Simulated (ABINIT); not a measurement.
Write the native input for ABINIT 10.8.3 (patched build) that does the following.

* Task: single point
* Functional: PBE
* Potentials or basis: JTH PAW PBE v2.0
* Cutoff: 435 eV
* k mesh: 9 × 9 × 7
* Occupations: cold (ABINIT), width 0.1 eV
* Spin: no spin polarisation
* Fine-grid cutoff: 870.764 eV

The system is NbRh.

```
Rh Nb
1.0
     2.84200    0.00000    0.00000
     0.00000    2.84200    0.00000
     0.00000    0.00000    3.80900
Rh Nb
1 1
Direct
  0.50000 0.50000 0.50000
  0.00000 0.00000 0.00000
```

One way to write it, as run:

run.abi

```
pp_dirpath "./"
pseudos "Rh.GGA_PBE-JTH.xml, Nb.GGA_PBE-JTH.xml"

acell 3*1.0 Angstrom
rprim
     2.8420000000     0.0000000000     0.0000000000
     0.0000000000     2.8420000000     0.0000000000
     0.0000000000     0.0000000000     3.8090000000
ntypat 2
znucl 45 41
natom 2
typat 1 2
xred
     0.5000000000     0.5000000000     0.5000000000
     0.0000000000     0.0000000000     0.0000000000

ecut 435.382180 eV
pawecutdg 32.0
pawxcdev 0

kptopt 1
ngkpt 9 9 7
nshiftk 1
shiftk 0.0 0.0 0.0

ixc 11

nband 19
occopt 4
tsmear 0.00367493

nstep 100
tolvrs 1.0e-9

iomode 3
prtwf 0
prteig 0
prtebands 0
enunit 1
prtden 1
prtvha 1
prtvclmb 1
prtpot 1
```

Potentials or basis: JTH PAW PBE v2.0.

Launch:

```sh
$ abinit run.abi > log 2>&1
```

It gave:

The pressure is 6.7 GPa and the band gap on the k mesh is none (metal or under the smearing width). The valence electrons inside the program's atomic spheres are Rh 14.95; Nb 10.18.

Run time: 23 s on 1 thread of Intel(R) Xeon(R) Platinum 8488C (Sapphire Rapids), with other jobs on the host, peak memory 0.12 GiB.
